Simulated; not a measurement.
## YS: the effect of functional

The system is YS.

```
CELL_PARAMETERS angstrom
0.00000 2.74365 2.74365
2.74365 0.00000 2.74365
2.74365 2.74365 0.00000
ATOMIC_POSITIONS crystal
Y 0.50000 0.50000 0.50000
S 0.00000 0.00000 0.00000
```

Alike in all runs:

| Item | Value |
| --- | --- |
| Program | unnamed code |
| Task | band structure |
| Potentials or basis | all-electron LAPW, scalar-relativistic |
| Basis error allowed | 0.001 eV/atom |
| k mesh | 8 × 8 × 8 |
| Occupations | fermi-dirac, width 0.05 eV |
| Spin | no spin polarisation |

```csv
functional,cutoff,pressure (GPa)
PBEsol,192 eV (chosen from the basis error),-1.4
LDA,191 eV (chosen from the basis error),-3.8
r2SCAN,192 eV (chosen from the basis error),?
```

**Question.** What does the run with functional r2SCAN give?

**Answer.** Pressure 2.3 GPa.

Wall-clock times with 2 atoms in the input: LDA band structure, 8.5 s; PBEsol band structure, 8.5 s; r2SCAN band structure, 11 s. They ran on one thread of Arm Neoverse V2. Each time covers all that its run computed. The hosts were shared, and the program was a development build.
